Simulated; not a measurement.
**Sc₂Al: a faulty run and its cure**

The input below was meant for crystalline Sc₂Al, with r2SCAN, plane waves and PAW.

```yaml
crystal:
  lattice:
    - [4.8926114005, 0.0, 0.0]
    - [-2.4463057002, 4.2371257637, 0.0]
    - [0.0, 0.0, 6.16142057]
  atoms:
    - { symbol: Sc, position: [0.0, 0.0, 0.0] }
    - { symbol: Sc, position: [0.0, 0.0, 0.5] }
    - { symbol: Sc, position: [0.3333333333, 0.6666666667, 0.75] }
    - { symbol: Sc, position: [0.6666666667, 0.3333333333, 0.25] }
    - { symbol: Al, position: [0.3333333333, 0.6666666667, 0.25] }
    - { symbol: Al, position: [0.6666666667, 0.3333333333, 0.75] }
basis:
  ecutwfc: 500
kpoints:
  mp_grid: { grid: [12, 12, 6] }
hamiltonian:
  xc: r2scan
scf:
  occupations: { method: fixed }
output:
  forces: true
  stress: true
  eigenvalues: true
```

Command:

```bash
dft run input.yaml --threads 1 --pin off --max-ram 2560MiB --backend cpu --events-out ev --progress --plain --runs-dir out
```

The program printed (HF is the Harris–Foulkes energy, dr2 the density residual in eV):

```text
Pseudopotential: Sc, paw, valence charge 11, recommended cutoff 500 eV (meta_gga)
Pseudopotential: Al, paw, valence charge 3, recommended cutoff 500 eV (meta_gga)
Crystal: 6 atoms, lattice volume = 127.730 Å³
Basis set: ecut = 500 eV, 3221 PW (Γ), exchange–correlation on 144×144×180 points (64 copies of the dense FFT grid, shifted against one another)
Bands: 31, of which v1, the nominal top of the filled ones, is band 25 counted from 1 (24 counted from 0)
Symmetry: 24 space group operations
Space group: P63/mmc (ITA 194), of the structure as read, at distance tolerance 5.0e-5 Å
k-points: 76 of 864
PAW frozen core: Sc, regenerated for the run's functional (the file was generated under x = pbe(κ = 0.804, μ = 0.2195), c = pbe(β = 0.0667))
PAW frozen core: Al, regenerated for the run's functional (the file was generated under x = pbe(κ = 0.804, μ = 0.2195), c = pbe(β = 0.0667))
Initial density: superposition of atomic densities, corrected by the library's trained network
SCF iter   1: HF=-9645.236673 eV  Δρ=1.09e-2  dr2=1.87e-1  dr2_τ=2.17e-2
SCF iter   2: HF=-9645.325793 eV  Δρ=4.30e-3  dr2=3.02e-2  dr2_τ=1.40e-3
SCF iter   3: HF=-9645.321397 eV  Δρ=1.58e-3  dr2=3.89e-3  dr2_τ=3.37e-4
SCF iter   4: HF=-9645.322089 eV  Δρ=9.17e-4  dr2=1.59e-3  dr2_τ=1.16e-4
SCF iter   5: HF=-9645.322055 eV  Δρ=1.80e-4  dr2=4.05e-5  dr2_τ=9.99e-7
SCF iter   6: HF=-9645.322071 eV  Δρ=3.98e-5  dr2=2.40e-6  dr2_τ=1.51e-7
SCF iter   7: HF=-9645.322071 eV  Δρ=1.12e-5  dr2=2.04e-7  dr2_τ=5.08e-9
SCF iter   8: F=-9645.322071 eV  HF=-9645.322071 eV  Δρ=2.53e-6  dr2=8.95e-9  dr2_τ=2.06e-10
WARN: a fill by count may have filled part of one level: at k-index 1 the highest filled band, 9.075209 eV, and the lowest empty band, 9.075209 eV, stand 1.776e-15 eV apart, within the solve's uncertainty, 3.162e-4 eV. If they are one level, whatever splits it, however little, can move the result …
SCF 1 converged in 8 iterations: F = -9645.322071 eV  dr2 = 8.95e-9
SCF converged after 8 iterations
Free energy (F): -9645.322071 eV
E sigma→0 (E₀):  -9645.322071 eV
Fermi energy:    9.595656 eV
--- Forces (eV/Å), atoms counted from 1 ---
  atom   1  Sc     0.00000000     0.00000000    -0.00000000
  atom   2  Sc     0.00000000     0.00000000     0.00000000
  atom   3  Sc    -0.00000000     0.00000000     0.00000000
  atom   4  Sc     0.00000000    -0.00000000    -0.00000000
  atom   5  Al    -0.00000000    -0.00000000    -0.00000000
  atom   6  Al     0.00000000     0.00000000     0.00000000
--- Stress (GPa, compression-positive) ---
       -0.224195       0.000000      -0.000000
        0.000000      -0.224195       0.000000
       -0.000000       0.000000       0.981063
  P = ⅓ Tr σ = 0.1776 GPa (1.776 kbar)
```

**Question.** Which fault does the input hold?
A. A cutoff far under the potentials' need
B. One k-point for a metal
C. Lattice vectors in bohr read as angstrom
D. No empty bands beside a smearing
E. Fixed occupations on a metal

**Answer.** E. Bands cross the Fermi level, so no fixed count of filled bands holds at every k-point. The cure is a smearing.

Fix:

```diff
 scf:
-  occupations: { method: fixed }
+  occupations: { method: gaussian, width: 0.1 }
```

With the mended input the run converges and gives a pressure of -0.13 GPa, no gap. The faulty run's energy lay 28.0 meV per atom higher. The faulty run also carried warnings: band overlap at count; metallic iterate.

The mended run took 100 s on 1 thread of Intel(R) Xeon(R) Processor @ 2.50GHz (Skylake/Cascade Lake), on a shared host, peak memory 0.79 GiB.